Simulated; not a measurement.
## SiC₂N₄ (Pn-3m), random displacements

Computed with an electronic-structure code, DFT PBE, scalar-relativistic, plane waves, PAW. The runs took a 420 eV cutoff, a Γ-centred 4×4×4 mesh and Gaussian smearing (0.05 eV). No spin polarisation. Energies are free energies at this smearing, counted from the undisturbed cell; pressure is positive in compression.

Reference structure (relaxed at this level; it needn't be the usual structure):

```
Si C N
1.0
     6.68629    0.00000    0.00000
     0.00000    6.68629    0.00000
     0.00000    0.00000    6.68629
Si C N
2 4 8
Direct
  0.00000 0.00000 0.00000
  0.50000 0.50000 0.50000
  0.75000 0.75000 0.75000
  0.75000 0.25000 0.25000
  0.25000 0.25000 0.75000
  0.25000 0.75000 0.25000
  0.85436 0.85436 0.85436
  0.64564 0.35436 0.35436
  0.14564 0.14564 0.85436
  0.35436 0.64564 0.35436
  0.85436 0.14564 0.14564
  0.64564 0.64564 0.64564
  0.14564 0.85436 0.14564
  0.35436 0.35436 0.64564
```

The atoms are displaced (Å, in the unstrained cell):

```csv
atom,ux,uy,uz
Si1,0.013,0.004,0.064
Si2,0.032,-0.009,-0.097
C3,0.020,-0.058,-0.004
C4,0.022,0.003,-0.058
C5,-0.077,0.020,-0.006
C6,-0.020,-0.031,-0.034
N7,-0.015,-0.021,0.043
N8,-0.023,-0.065,-0.002
N9,0.038,0.032,-0.060
N10,-0.048,0.033,0.009
N11,-0.017,-0.066,0.057
N12,0.002,0.095,-0.019
N13,0.081,0.001,0.026
N14,-0.010,0.064,0.082
```

Strain (Voigt, engineering shear): (0.0937, -0.0055, 0.0290, 0.0301, -0.0380, 0.1695).

Problem. What are the energy change, the stress and the forces?

Solution. ΔE = 409.2 meV/atom; stress (xx, yy, zz, yz, xz, xy; compression positive) (-6.46, -2.81, -3.17, -5.56, 4.50, -15.79) GPa; gap on the mesh 2.83 eV.
```csv
atom,Fx (eV/Å),Fy,Fz
Si1,-0.79,-0.40,-4.86
Si2,-0.96,-0.32,4.97
C3,1.59,2.69,1.66
C4,-4.50,3.35,4.80
C5,5.47,4.22,-3.35
C6,4.76,-5.17,5.03
N7,-1.79,-2.22,-2.05
N8,2.19,-1.39,-2.11
N9,-2.40,-1.66,1.87
N10,4.18,-3.61,4.42
N11,2.91,-2.03,-2.92
N12,0.76,-0.08,0.58
N13,-8.73,9.22,-9.63
N14,-2.68,-2.59,1.60
```

Cost: 1 run of about 1.1 core-minutes, on Intel Xeon Processor @ 2.70GHz (shared hosts).